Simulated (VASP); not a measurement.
Runs of VASP 6.6.1 on ZrS. It takes space group Fm-3m (No. 225, cubic). Conventional cell: a = 5.250 Å, b = 5.250 Å, c = 5.250 Å, α = 90.00°, β = 90.00°, γ = 90.00°. Around Zr (site symmetry m-3m) lie 6 S at 2.62 Å. Around S (site symmetry m-3m) lie 6 Zr at 2.62 Å. 

| potentials or basis | pressure (GPa) | relaxed volume (Å³/atom) |
| --- | --- | --- |
| VASP PAW PBE potentials, release 64 (Zr_sv, S_h) | 0.0 | 17.88 |
| VASP PAW PBE potentials, release 54 (Zr_sv, S) | 0.0 | 17.87 |
| VASP PAW PBE potentials, release 64 (Zr_sv_GW, S_GW) | 0.0 | (a) |
| VASP PAW PBE potentials, release 64 (Zr_sv, S) | 0.0 | 17.87 |

Alike in all rows: task relaxation of cell and atoms; level PBE; no spin polarisation; cell relaxed; k mesh 9 × 9 × 9; cutoff (eV) 900; smearing fermi-dirac 0.05 eV.

Question: Estimate the missing entries.

Answer: (a) 17.86.

Run times: 4 timed runs behind this (PBE cell relaxation; inputs of 2 atoms) took 78 to 97 s of wall time each, on one MPI rank of Intel Xeon Platinum 8375C (Ice Lake). Launch command: `mpirun -np 1 vasp_std > vasp.out`. The hosts were shared with other jobs.
